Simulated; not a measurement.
Steps from a short run of molecular dynamics on a 2×2×1 supercell (12 atoms) of ZrSe2 (P-3m1), relaxed with r2SCAN+rVV10; forces from r2SCAN, 3×3×2 mesh, Fermi-Dirac smearing of 0.086 eV, constant energy and volume (NVE), started at 1000 K. Classical nuclei, no spin polarisation; a few dozen steps show the first response, not equilibrium.

Cell vectors in Å:
```
 7.5788  0.0000  0.0000
-3.7894  6.5634  0.0000
 0.0000  0.0000  6.1807
```

**Question.** At 4 fs positions (Å), velocities (Å/fs) and forces (eV/Å) are
```
Zr -0.0006  0.0131 -0.0034   -0.0001  0.0033 -0.0009    0.1359 -0.1078  0.0228
Se  0.0233  2.1852  1.5888    0.0058 -0.0006  0.0051   -0.2128 -0.0036 -0.1987
Se  1.9030  1.0928  4.6125    0.0021 -0.0003  0.0001   -0.0622 -0.0262  0.0681
Zr -1.8894  3.2639 -0.0005    0.0013 -0.0044 -0.0001   -0.1721  0.0912  0.1256
Se -1.8737  5.4904  1.5557    0.0052  0.0052 -0.0032   -0.1739 -0.1914 -0.0024
Se -0.0008  4.3717  4.6177   -0.0002 -0.0010  0.0013   -0.0743 -0.0101 -0.0540
Zr  3.7932 -0.0036  0.0052    0.0009 -0.0009  0.0013   -0.1264  0.1294 -0.0059
Se  3.7675  2.1780  1.5750   -0.0054 -0.0024  0.0016    0.1909  0.1059 -0.1721
Se  5.6901  1.0842  4.6137    0.0015 -0.0024  0.0003    0.0003  0.1126  0.0115
Zr  1.8807  3.3057 -0.0076   -0.0035  0.0060 -0.0019    0.2074 -0.1673 -0.0153
Se  1.8782  5.4527  1.5710   -0.0041 -0.0042  0.0007    0.1596  0.1063 -0.0305
Se  3.7763  4.3804  4.5957   -0.0033  0.0012 -0.0041    0.1277 -0.0390  0.2509
```
Where are the atoms one step (2 fs) later, and what forces do they feel?

**Answer.**
```
Zr -0.0008  0.0196 -0.0051    0.2073 -0.1592  0.0345
Se  0.0348  2.1840  1.5989   -0.3146 -0.0072 -0.2717
Se  1.9071  1.0922  4.6126   -0.0933 -0.0394  0.0747
Zr -1.8868  3.2551 -0.0007   -0.2507  0.1354  0.1862
Se -1.8633  5.5008  1.5493   -0.2666 -0.2865  0.0314
Se -0.0013  4.3698  4.6203   -0.1155 -0.0123 -0.1100
Zr  3.7950 -0.0053  0.0078   -0.1821  0.1959 -0.0153
Se  3.7567  2.1732  1.5783    0.2840  0.1562 -0.2281
Se  5.6931  1.0794  4.6144   -0.0014  0.1685 -0.0104
Zr  1.8738  3.3176 -0.0115    0.3123 -0.2551 -0.0212
Se  1.8700  5.4443  1.5724    0.2356  0.1606 -0.0129
Se  3.7698  4.3828  4.5875    0.1850 -0.0568  0.3427
```
The temperature goes from 982.9 to 962.7 K.

**Question.** At 12 fs positions (Å), velocities (Å/fs) and forces (eV/Å) are
```
Zr -0.0008  0.0385 -0.0101    0.0001  0.0031 -0.0008    0.4241 -0.3032  0.0734
Se  0.0682  2.1801  1.6282    0.0054 -0.0007  0.0047   -0.5974 -0.0223 -0.4868
Se  1.9191  1.0903  4.6132    0.0019 -0.0003  0.0001   -0.1840 -0.0758  0.0877
Zr -1.8799  3.2290 -0.0008    0.0010 -0.0043  0.0001   -0.4523  0.2621  0.3535
Se -1.8331  5.5308  1.5305    0.0049  0.0048 -0.0031   -0.5645 -0.5667  0.1673
Se -0.0031  4.3640  4.6278   -0.0004 -0.0010  0.0012   -0.2522 -0.0067 -0.2836
Zr  3.8000 -0.0099  0.0156    0.0007 -0.0007  0.0013   -0.3085  0.3935 -0.0716
Se  3.7253  2.1592  1.5872   -0.0051 -0.0022  0.0014    0.5493  0.2962 -0.3766
Se  5.7021  1.0657  4.6164    0.0015 -0.0022  0.0003   -0.0148  0.3305 -0.0795
Zr  1.8541  3.3525 -0.0230   -0.0031  0.0057 -0.0019    0.6225 -0.5323 -0.0311
Se  1.8464  5.4199  1.5764   -0.0038 -0.0040  0.0007    0.4451  0.3270  0.0617
Se  3.7510  4.3897  4.5642   -0.0030  0.0011 -0.0037    0.3327 -0.1023  0.5856
```
Where are the atoms one step (2 fs) later, and what forces do they feel?

**Answer.**
```
Zr -0.0004  0.0446 -0.0117    0.4941 -0.3479  0.0878
Se  0.0788  2.1788  1.6376   -0.6832 -0.0279 -0.5564
Se  1.9230  1.0896  4.6135   -0.2128 -0.0860  0.0894
Zr -1.8779  3.2206 -0.0005   -0.5072  0.3023  0.4030
Se -1.8236  5.5403  1.5243   -0.6691 -0.6574  0.2232
Se -0.0039  4.3620  4.6300   -0.3008 -0.0009 -0.3410
Zr  3.8014 -0.0111  0.0181   -0.3348  0.4564 -0.0999
Se  3.7153  2.1548  1.5899    0.6318  0.3393 -0.4187
Se  5.7051  1.0614  4.6170   -0.0222  0.3813 -0.1025
Zr  1.8481  3.3637 -0.0269    0.7218 -0.6274 -0.0317
Se  1.8389  5.4120  1.5777    0.5079  0.3831  0.0917
Se  3.7450  4.3920  4.5570    0.3745 -0.1148  0.6551
```
The temperature goes from 859.8 to 813.6 K.

**Question.** At 16 fs positions (Å), velocities (Å/fs) and forces (eV/Å) are
```
Zr  0.0001  0.0505 -0.0133    0.0003  0.0029 -0.0008    0.5615 -0.3910  0.1030
Se  0.0891  2.1774  1.6467    0.0050 -0.0007  0.0045   -0.7644 -0.0334 -0.6244
Se  1.9267  1.0889  4.6138    0.0018 -0.0004  0.0002   -0.2405 -0.0949  0.0895
Zr -1.8761  3.2122 -0.0001    0.0008 -0.0041  0.0003   -0.5558  0.3414  0.4488
Se -1.8143  5.5495  1.5183    0.0045  0.0045 -0.0030   -0.7753 -0.7463  0.2835
Se -0.0048  4.3600  4.6321   -0.0005 -0.0010  0.0010   -0.3501  0.0067 -0.3969
Zr  3.8026 -0.0121  0.0206    0.0006 -0.0005  0.0012   -0.3524  0.5164 -0.1326
Se  3.7056  2.1506  1.5923   -0.0048 -0.0021  0.0012    0.7109  0.3807 -0.4569
Se  5.7081  1.0573  4.6175    0.0015 -0.0020  0.0003   -0.0310  0.4300 -0.1250
Zr  1.8423  3.3747 -0.0307   -0.0028  0.0054 -0.0019    0.8175 -0.7225 -0.0309
Se  1.8317  5.4043  1.5792   -0.0035 -0.0038  0.0007    0.5667  0.4389  0.1230
Se  3.7392  4.3941  4.5500   -0.0028  0.0011 -0.0034    0.4129 -0.1260  0.7189
```
Where are the atoms one step (2 fs) later, and what forces do they feel?

**Answer.**
```
Zr  0.0009  0.0563 -0.0148    0.6255 -0.4323  0.1189
Se  0.0990  2.1761  1.6554   -0.8409 -0.0385 -0.6907
Se  1.9303  1.0881  4.6141   -0.2671 -0.1023  0.0881
Zr -1.8746  3.2040  0.0005   -0.5977  0.3794  0.4906
Se -1.8055  5.5583  1.5124   -0.8823 -0.8330  0.3474
Se -0.0060  4.3581  4.6340   -0.3995  0.0159 -0.4505
Zr  3.8037 -0.0130  0.0231   -0.3612  0.5727 -0.1693
Se  3.6962  2.1466  1.5946    0.7862  0.4203 -0.4909
Se  5.7111  1.0534  4.6180   -0.0411  0.4762 -0.1466
Zr  1.8368  3.3854 -0.0346    0.9087 -0.8165 -0.0289
Se  1.8247  5.3968  1.5806    0.6213  0.4942  0.1549
Se  3.7336  4.3962  4.5435    0.4481 -0.1359  0.7770
```
The temperature goes from 762.9 to 708.6 K.

**Question.** At 20 fs the positions in Å are
```
Zr   0.002   0.062  -0.016
Se   0.108   2.175   1.664
Se   1.934   1.087   4.615
Zr  -1.873   3.196   0.001
Se  -1.797   5.567   1.507
Se  -0.007   4.356   4.636
Zr   3.805  -0.014   0.025
Se   3.687   2.143   1.597
Se   5.714   1.050   4.618
Zr   1.832   3.396  -0.039
Se   1.818   5.390   1.582
Se   3.728   4.398   4.537
```
What are the forces, and how far does the free energy (smearing included) lie above that of step 0, with the atoms on their sites?

**Answer.** 41.3 meV an atom; forces in eV/Å:
```
Zr   0.685  -0.472   0.135
Se  -0.913  -0.043  -0.755
Se  -0.292  -0.108   0.085
Zr  -0.633   0.416   0.528
Se  -0.989  -0.917   0.414
Se  -0.448   0.026  -0.501
Zr  -0.361   0.624  -0.209
Se   0.857   0.458  -0.521
Se  -0.052   0.520  -0.167
Zr   0.994  -0.908  -0.026
Se   0.671   0.548   0.186
Se   0.480  -0.145   0.829
```

**Question.** At 28 fs positions (Å), velocities (Å/fs) and forces (eV/Å) are
```
Zr  0.0092  0.0821 -0.0215    0.0013  0.0023 -0.0006    0.8652 -0.6114  0.2055
Se  0.1416  2.1691  1.6937    0.0036 -0.0007  0.0033   -1.1498 -0.0545 -0.9853
Se  1.9463  1.0833  4.6166    0.0014 -0.0005  0.0003   -0.3764 -0.1135  0.0545
Zr -1.8711  3.1656  0.0070    0.0000 -0.0036  0.0010   -0.7071  0.5534  0.6353
Se -1.7686  5.5955  1.4861    0.0029  0.0030 -0.0023   -1.3899 -1.2165  0.6884
Se -0.0150  4.3485  4.6396   -0.0012 -0.0009  0.0002   -0.6175  0.0740 -0.6521
Zr  3.8071 -0.0130  0.0339    0.0002  0.0004  0.0009   -0.2847  0.7679 -0.3874
Se  3.6560  2.1298  1.6018   -0.0034 -0.0013  0.0004    1.0963  0.5922 -0.5983
Se  5.7255  1.0379  4.6191    0.0014 -0.0012  0.0000   -0.1050  0.6605 -0.2280
Zr  1.8161  3.4328 -0.0543   -0.0015  0.0042 -0.0020    1.2610 -1.2287 -0.0041
Se  1.7949  5.3636  1.5895   -0.0025 -0.0029  0.0010    0.8225  0.7442  0.2895
Se  3.7093  4.4057  4.5167   -0.0021  0.0008 -0.0021    0.5853 -0.1677  0.9819
```
Where are the atoms one step (2 fs) later, and what forces do they feel?

**Answer.**
```
Zr  0.0119  0.0865 -0.0226    0.8925 -0.6410  0.2232
Se  0.1486  2.1676  1.7000   -1.1967 -0.0549 -1.0350
Se  1.9489  1.0822  4.6171   -0.3924 -0.1103  0.0424
Zr -1.8713  3.1585  0.0090   -0.7088  0.5851  0.6509
Se -1.7631  5.6013  1.4817   -1.4762 -1.2792  0.7524
Se -0.0176  4.3467  4.6399   -0.6491  0.0854 -0.6731
Zr  3.8074 -0.0121  0.0356   -0.2507  0.7837 -0.4311
Se  3.6494  2.1273  1.6024    1.1434  0.6209 -0.6073
Se  5.7283  1.0357  4.6191   -0.1191  0.6866 -0.2366
Zr  1.8134  3.4408 -0.0582    1.3035 -1.2904  0.0030
Se  1.7901  5.3580  1.5916    0.8473  0.7850  0.3050
Se  3.7052  4.4073  4.5127    0.6063 -0.1709  1.0063
```
The temperature goes from 422.0 to 369.6 K.

**Question.** At 36 fs positions (Å), velocities (Å/fs) and forces (eV/Å) are
```
Zr  0.0222  0.0982 -0.0254    0.0020  0.0017 -0.0004    0.9243 -0.7159  0.2744
Se  0.1659  2.1630  1.7158    0.0024 -0.0008  0.0022   -1.3079 -0.0491 -1.1614
Se  1.9558  1.0786  4.6190    0.0010 -0.0006  0.0003   -0.4267 -0.0898 -0.0049
Zr -1.8735  3.1390  0.0169   -0.0006 -0.0031  0.0015   -0.6747  0.6736  0.6714
Se -1.7510  5.6148  1.4709    0.0014  0.0017 -0.0015   -1.6767 -1.4279  0.9122
Se -0.0275  4.3415  4.6386   -0.0019 -0.0008 -0.0005   -0.7042  0.1133 -0.6857
Zr  3.8076 -0.0073  0.0397    0.0000  0.0010  0.0005   -0.1335  0.7712 -0.5420
Se  3.6332  2.1215  1.6024   -0.0023 -0.0007 -0.0002    1.2514  0.6937 -0.6103
Se  5.7362  1.0311  4.6181    0.0013 -0.0005 -0.0002   -0.1606  0.7407 -0.2427
Zr  1.8088  3.4616 -0.0700   -0.0003  0.0030 -0.0020    1.3591 -1.4143  0.0268
Se  1.7782  5.3434  1.5990   -0.0017 -0.0021  0.0013    0.8900  0.8801  0.3147
Se  3.6949  4.4118  4.5038   -0.0015  0.0007 -0.0011    0.6595 -0.1757  1.0476
```
Where are the atoms one step (2 fs) later, and what forces do they feel?

**Answer.**
```
Zr  0.0264  0.1015 -0.0261    0.9171 -0.7359  0.2902
Se  0.1704  2.1614  1.7199   -1.3352 -0.0447 -1.1953
Se  1.9576  1.0773  4.6196   -0.4331 -0.0795 -0.0240
Zr -1.8749  3.1330  0.0201   -0.6506  0.7011  0.6696
Se -1.7486  5.6180  1.4682   -1.7192 -1.4623  0.9508
Se -0.0315  4.3399  4.6375   -0.7073  0.1197 -0.6721
Zr  3.8075 -0.0051  0.0406   -0.0937  0.7454 -0.5688
Se  3.6289  2.1202  1.6018    1.2758  0.7130 -0.6035
Se  5.7387  1.0303  4.6176   -0.1736  0.7505 -0.2376
Zr  1.8084  3.4674 -0.0739    1.3519 -1.4327  0.0357
Se  1.7751  5.3394  1.6017    0.8938  0.9013  0.3039
Se  3.6921  4.4131  4.5018    0.6743 -0.1758  1.0511
```
The temperature goes from 241.7 to 211.4 K.

The r2SCAN dynamics run behind this (12 atoms in its input) was stopped at its time limit after 7.6 min of wall time on 4 threads of Arm Neoverse N1, with a peak memory of 2 GiB. Launch command: `dft run input.yaml --threads 4 --pin off --max-ram 3686MiB --backend cpu --events-out ev --progress --plain --runs-dir out`. The host was shared, and the program was a development build.
